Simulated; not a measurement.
Relax this structure to zero stress and force, keeping its symmetry:

```cif
data_structure
_symmetry_space_group_name_H-M 'P 1'
_symmetry_Int_Tables_number 1
_cell_length_a 3.7539
_cell_length_b 3.7539
_cell_length_c 6.0167
_cell_angle_alpha 90.000
_cell_angle_beta 90.000
_cell_angle_gamma 120.000
_cell_volume 73.42
loop_
_atom_site_label
_atom_site_type_symbol
_atom_site_fract_x
_atom_site_fract_y
_atom_site_fract_z
_atom_site_occupancy
Sc1 Sc 0.00000 0.00000 0.00258 1
Cu1 Cu 0.33333 0.66667 0.40011 1
S1 S 0.33333 0.66667 0.77901 1
S2 S 0.66667 0.33333 0.26111 1
```

Theory: DFT PBE+D3(BJ), scalar-relativistic, plane waves, PAW.

Settings: cutoff 420 eV, Γ-centred mesh 9×9×6 on the computed 4-atom cell, Gaussian smearing of 0.02 eV; no spin polarisation.

Question: What does it relax to?

Answer: The volume decreases by 0.74 Å³/atom to 17.61 Å³/atom, and the energy falls by 8.5 meV/atom. Final structure:
```cif
data_structure
_symmetry_space_group_name_H-M 'P3m1'
_symmetry_Int_Tables_number 156
_cell_length_a 3.7019
_cell_length_b 3.7019
_cell_length_c 5.9364
_cell_angle_alpha 90.000
_cell_angle_beta 90.000
_cell_angle_gamma 120.000
_cell_volume 70.45
loop_
_atom_site_label
_atom_site_type_symbol
_atom_site_symmetry_multiplicity
_atom_site_Wyckoff_symbol
_atom_site_fract_x
_atom_site_fract_y
_atom_site_fract_z
_atom_site_occupancy
Sc1 Sc 1 a 0.00000 0.00000 0.00347 1
Cu1 Cu 1 b 0.33333 0.66667 0.39937 1
S1 S 1 b 0.33333 0.66667 0.77708 1
S2 S 1 c 0.66667 0.33333 0.26288 1
```

Cost: 1 run of about 2 core-minutes, on Arm Neoverse V1 (shared hosts).